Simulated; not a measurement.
**Nb, bcc: geometry optimisation**

Theory: DFT, revPBE, plane waves (420 eV) with PAW, scalar-relativistic. (PAW data from PBE, frozen cores regenerated.)

k-point mesh 13×13×13, Fermi-Dirac smearing 0.05 eV, starting moments 1.00 μB. Cell and atoms relax.

Starting structure:

```
CELL_PARAMETERS angstrom
-1.65020 1.65020 1.65020
1.65020 -1.65020 1.65020
1.65020 1.65020 -1.65020
ATOMIC_POSITIONS crystal
Nb 0.00000 0.00000 0.00000
```

Q: The pressure at the start is 3.1 GPa. By how much does the volume change?

A: From 17.98 to 18.31 Å³ per atom, 1.9 %. The final cell has a = 3.321 Å.

Q: How much energy does the relaxation gain?

A: 3.2 meV per atom.

Q: Which magnetic state does it end in?

A: non-magnetic.

A run of the revPBE relaxation behind this took 3.9 s of wall time on 4 threads (processor not recorded). The program was a development build.
